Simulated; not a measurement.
Crystal: AlAs.

```xyz
2
Lattice="0.0000 2.6485 2.6485 2.6485 0.0000 2.6485 2.6485 2.6485 0.0000" Properties=species:S:1:pos:R:3 pbc="T T T"
As    0.0000    0.0000    0.0000
Al    2.6485    2.6485    2.6485
```

Measurements of this composition are mostly on another form, of space group No. 216.

Base run:

| Property | Result |
| --- | --- |
| Program | unnamed code |
| Functional | PBE |
| Potentials or basis | built-in PAW |
| Cutoff | 420 eV (not typed: the program's choice for these potentials) |
| k mesh | 9 × 9 × 9 |
| Occupations | fermi-dirac, width 0.05 eV |
| Spin | no spin polarisation |

Its results: band gap on the k mesh none (metal or under the smearing width); pressure 0.1 GPa.

Question: The run is repeated on the same cell with these changes: functional from PBE to LDA. What comes out?

Answer: Band gap on the k mesh none (metal or under the smearing width); pressure -4.2 GPa.

LDA binds more tightly than PBE, so the same cell stands under less pressure.

Caveats: the PAW data sets come from PBE, with cores solved anew for the run's functional, which leaves a small shift of forces and pressure (some runs).

Wall times with 2 atoms in the input: PBE band structure, 1.9 s; LDA band structure, 2.2 s. They ran on 2 threads of Arm Neoverse V1. The times give a sense of scale, and aren't a controlled comparison. The hosts were shared, so the times are rough. The program was a development build.
